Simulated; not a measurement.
**ZnO: Na on a Zn site**

Level of theory: PBE, collinear spin where a state has unpaired electrons to hold, scalar-relativistic; plane waves to 420 eV (PAW set soft_2), k-mesh 2×2×2 shifted by half a step.

The relaxed host crystal (Kohn–Sham gap 0.74 eV over the whole zone):

```
Zn O
1.0
     3.27939    0.00000    0.00000
    -1.63969    2.84003    0.00000
     0.00000    0.00000    5.29318
Zn O
2 2
Direct
  0.66667 0.33333 0.50060
  0.33333 0.66667 0.00060
  0.66667 0.33333 0.87971
  0.33333 0.66667 0.37971
```

Supercell of 36 atoms, rows of the matrix [[-1,-2,-1],[-1,1,-1],[2,1,-1]] times the cell vectors; Na on a Zn site at (0.667, 0.333, 0.501) in fractions of the cell above. Atoms are relaxed at the host's cell; charged cells sit in a uniform background.

Distances from the Na atom (Å), by shell of the perfect crystal:

| shell | perfect crystal | charge 0 | charge -1 |
| --- | --- | --- | --- |
| 4 O | 2.00 | 2.20 (2.20 to 2.22) | 2.19 (2.18 to 2.21) |
| 12 Zn | 3.27 (3.25 to 3.28) | 3.27 (3.26 to 3.29) | 3.27 (3.26 to 3.28) |
| 1 O | 3.29 | 3.31 | 3.31 |

```
charge  moment of the cell (μB)  moment on Na (μB)  gap of the cell on the mesh (eV)                                carriers
     0                     0.00               0.00                              0.00  in a band of the host or near its edge
    -1                     0.00               0.00                              2.03                       none in the bands
```

On this mesh the host's own supercell has a gap of 1.98 eV.

At charge 0 a carrier lies in a band of the host or at its edge (levels aligned by the semicore states), so it isn't shown to be bound to the defect (semilocal functionals spread carriers too far and can miss a bound one), and no level is taken from that state.

Problem. Which charge does the defect take as the Fermi level crosses the gap?

Solution. No transition between neighbouring charges can be given. Lowest charge for a Fermi level at mid gap: -1, at the conduction band bottom: -1 (among the charges 0, -1). With the Fermi level at the valence band top the state -1 costs 1.50 eV, and 1.13 eV with the Fermi level at mid gap, which lies 0.37 eV above the valence band top; atoms are taken from and to the elements' standard states.

No formation energy is given for the neutral state, since the neutral cell holds a carrier in a band.

Relaxed cell at charge -1:

```
ZnO Na_Zn charge -1
1.0
     0.0000   -5.6801   -5.2932
    -4.9191    2.8400   -5.2932
     4.9191    2.8400   -5.2932
Na Zn O
1 17 18
Direct
  0.3872 0.0539 0.0539
  0.0574 0.3887 0.0549
  0.3882 0.7240 0.3887
  0.3882 0.3887 0.7240
  0.0574 0.0549 0.3887
  0.7220 0.7240 0.0549
  0.7221 0.3887 0.3887
  0.0584 0.7251 0.7251
  0.7220 0.0549 0.7240
  0.4435 0.4460 0.1102
  0.1088 0.7755 0.1089
  0.4435 0.1102 0.4460
  0.4422 0.7755 0.7755
  0.1117 0.4452 0.4452
  0.7793 0.1102 0.1102
  0.7785 0.7784 0.4452
  0.1088 0.1089 0.7755
  0.7785 0.4452 0.7784
  0.2481 0.9147 0.9147
  0.9303 0.2636 0.9282
  0.2615 0.5969 0.2636
  0.2615 0.2636 0.5969
  0.9303 0.9282 0.2636
  0.5970 0.5969 0.9282
  0.5960 0.2626 0.2626
  0.9298 0.5965 0.5965
  0.5970 0.9282 0.5969
  0.3128 0.3414 0.9795
  0.9813 0.6479 0.9846
  0.3128 0.9795 0.3414
  0.3179 0.6479 0.6479
  0.9842 0.3187 0.3187
  0.6747 0.9795 0.9795
  0.6520 0.6509 0.3187
  0.9813 0.9846 0.6479
  0.6520 0.3187 0.6509
```

Caveats: at charge 0: bands were filled unevenly over the k points at some point of the run, net starting moment lost, the odd electron ends without a moment, so a state with one unpaired electron may lie lower; semilocal functionals make gaps too small, which shifts levels too; small supercell, so energies and levels can be off by tenths of an eV; the atoms kept the symmetry of the start, so a distorted state could lie lower; the program doubts the potential alignment, as is usual in cells this small.

Run times: 6 of the runs behind this took 1.9 to 92 s of wall time each (median 13 s), on 8 threads of Arm Neoverse V1. Among them: PBE single point (36 atoms), 5.3 s; PBE cell relaxation (4 atoms), 7.3 s; PBE phonon run, 18 s; PBE relaxation (2 runs, 36 atoms), 22 to 92 s each. Launch command: `dft run input.yaml --threads 8 --pin off --max-ram 16384MiB --backend cpu --events-out ev --progress --plain --runs-dir out`. Each time covers all that its run computed. The machines were shared with other jobs. The program was a development build.
